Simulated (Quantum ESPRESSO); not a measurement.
Runs of Quantum ESPRESSO 7.5 on CrBr2. Symmetry: C2/m, No. 12, monoclinic system. Conventional cell: a = 7.489 Å, b = 3.662 Å, c = 6.507 Å, α = 90.00°, β = 96.41°, γ = 90.00°. Br (site symmetry m) is surrounded by 2 Cr at 2.55 Å. Cr (site symmetry 2/m) has 4 Br at 2.55 Å as nearest neighbours. The cell is a database's computed one.

| task | level | potentials or basis | cell | cutoff (eV) | form of the LDA correlation | gap on the mesh (eV) | pressure (GPa) | moment (μB) | largest force (eV/Å) |
| --- | --- | --- | --- | --- | --- | --- | --- | --- | --- |
| single point | PBEsol | GBRV 1.5 PBEsol | as given | 612 | - | 0.39 | -2.3 | 4.00 | 0.38 |
| band structure | LDA | GBRV 1.5 LDA | as given | 612 | PZ81 | 0.26 | -4.1 | 4.00 | 0.56 |
| band structure | PBEsol | GBRV 1.5 PBEsol | as given | 612 | - | 0.39 | -2.3 | 4.00 | 0.38 |
| single point | PBE | SSSP 1.3 efficiency PBE | as given | 748 | - | (a) | (b) | 4.00 | 0.12 |
| single point | PBEsol | GBRV 1.5 PBEsol | atoms moved at random, drawn with an rms of 0.05 Å | 612 | - | 0.33 | -2.7 | 4.00 | 0.58 |

Alike in all rows: spin collinear, ferromagnetic start; k mesh 8 × 8 × 4; smearing fermi-dirac 0.05 eV.

Task: Estimate the missing entries.

Result: (a) 0.50; (b) -0.2.

Caveats: this functional lacks dispersion, which binds the layers, so the pressure and a relaxed spacing across them are unreliable (some runs); some levels on the path didn't converge (some runs).

A k mesh can miss the band edges, and the runs leave out spin-orbit coupling on Br.

Wall-clock times with 3 atoms in the input: LDA band structure, 2.9 min on 2 MPI ranks; PBEsol single point (2 runs), 2.9 to 4.1 min each on 2 MPI ranks; PBE single point, 6 min on one thread; PBEsol band structure, 6.1 min on 2 MPI ranks. They ran on various Arm Neoverse and Intel Xeon processors. This isn't a like-for-like benchmark. The hosts were shared with other jobs, which can slow a run.
